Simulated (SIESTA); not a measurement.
# SiRu in SIESTA: the effect of functional

Crystal: SiRu.

```
Ru Si
1.0
     2.91612    0.00000    0.00000
     0.00000    2.91612    0.00000
     0.00000    0.00000    2.91612
Ru Si
1 1
Direct
  0.00000 0.00000 0.00000
  0.50000 0.50000 0.50000
```

The cell comes from a database or a generator and needn't be the stable form of this composition.

Alike in all runs:

- Program: SIESTA 5.4.2
- Task: band structure
- Basis: DZP (energy shift 0.003 Ry; two zetas on semicore shells)
- Grid cutoff: 800 Ry
- Energy shift: 0.003 Ry
- k mesh: 9 × 9 × 9
- Occupations: fermi-dirac, width 0.05 eV
- Spin: no spin polarisation

```tsv
functional	potentials or basis	pressure (GPa)
AM05	PseudoDojo 0.4 standard (PBEsol files)	-0.9
BLYP	PseudoDojo 0.4 standard (PBE files)	21.0
vdW-DF-cx	PseudoDojo 0.4 standard (PBE files)	?
```

Problem. What does the run with functional vdW-DF-cx give?

Solution. Pressure 4.5 GPa.

Caveats: the potentials were made for another functional, which shifts forces and pressure; the basis of atomic orbitals isn't converged, which shifts pressures, moduli and gaps.

Wall time of the runs with 2 atoms in the input: BLYP band structure, 88 s; AM05 band structure, 89 s; vdW-DF-cx band structure, 1.8 min. They ran on one thread of AMD EPYC 7R43 (Zen 3). Launch command of the longest: `siesta < SiRu.fdf > SiRu.out 2>&1`. Each time covers all that its run computed. The hosts were shared, so the times are rough.
